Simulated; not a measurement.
# CuPd

```
CELL_PARAMETERS angstrom
2.98042 0.00000 0.00000
0.00000 2.98042 0.00000
0.00000 0.00000 2.98042
ATOMIC_POSITIONS crystal
Cu 0.00000 0.00000 0.00000
Pd 0.50000 0.50000 0.50000
```

Atom numbers follow the list: Cu1, Pd2.

The cell is the one relaxed in the Materials Project (mp-1018029), not relaxed further here; entries there can be hypothetical.

Spin polarisation is left out, and whether a magnetic state lies lower isn't shown here.

Levels of theory: DFT, PBEsol, all-electron LAPW, scalar-relativistic; DFT, PBEsol, PAW with the program's default frozen-core files, scalar-relativistic.

For LAPW: a Γ-centred 12×12×12 k mesh, Fermi–Dirac smearing of 0.08 eV, basis error target 0.25 meV/atom, no spin polarisation. PAW takes a cutoff of 420 eV at this cell (files made with PBE, cores remade for this functional). The runs share mesh, smearing and spin set-up. Values come from LAPW unless marked.

```json
{
 "Pressure at this cell": "-33.6 kbar",
 "Density of states at the Fermi level (0.2 eV bin)": "0.80 states/eV per cell",
 "Löwdin charges (with 0.40 e of the cell spilling out of the atomic basis, so their sizes and signs hang on that basis)": "Cu1 -0.06, Pd2 0.47 e",
 "Volume per atom": "13.24 Å³"
}
```

Problem. Predict this quantity. Band gap.

Solution. none: with an odd electron count and no spin polarisation the bands can't all be full, a metal in this set-up (spin order or a larger cell could open a gap).

Problem. Give the computed value. Bader charges (from the PAW run).

Solution. Cu1 +0.24, Pd2 -0.24 e.

Run times: of two timed runs behind this (inputs of 2 atoms), the shorter needed 13 s of wall time and the longer 45 s, on one thread (processor not recorded). The program was a development build.
